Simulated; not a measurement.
**Structure relaxation of Li₂ZrN₂**

Level of theory: DFT r2SCAN, scalar-relativistic, plane waves, PAW. Cutoff 500 eV, Γ-centred k mesh, Gaussian smearing, no spin polarisation in the final step.

A relaxed cell is given with its space group left out.

```
CELL_PARAMETERS angstrom
3.27883 0.00000 0.00000
-1.63942 2.83955 0.00000
0.00000 0.00000 5.42800
ATOMIC_POSITIONS crystal
Li 0.66667 0.33333 0.38421
Li 0.33333 0.66667 0.61579
Zr 0.00000 0.00000 0.00000
N 0.66667 0.33333 0.77697
N 0.33333 0.66667 0.22303
```

Energies over the elements count from the elements' standard structures at the same level (N₂ as a molecule), with no empirical corrections.

Task: What space group does it have?

Result: P-3m1 (No. 164). Conventional cell: a = 3.279 Å, c = 5.428 Å. Li has 4 N at 2.09–2.13 Å and 3 Li at 2.27 Å; Zr has 6 N at 2.25 Å; N is coordinated by 4 Li at 2.09–2.13 Å and 3 Zr at 2.25 Å.

Task: What is its formation energy per atom?

Result: -1.316 eV/atom.

Task: Is it a metal?

Result: No, the gap on the 12×12×6 mesh is 2.12 eV.

The final run used a 12×12×6 mesh on its 5-atom cell and 0.02 eV smearing.

Cost: 2 runs of about 1.2 core-minutes in all, on Arm Neoverse V1 (shared hosts).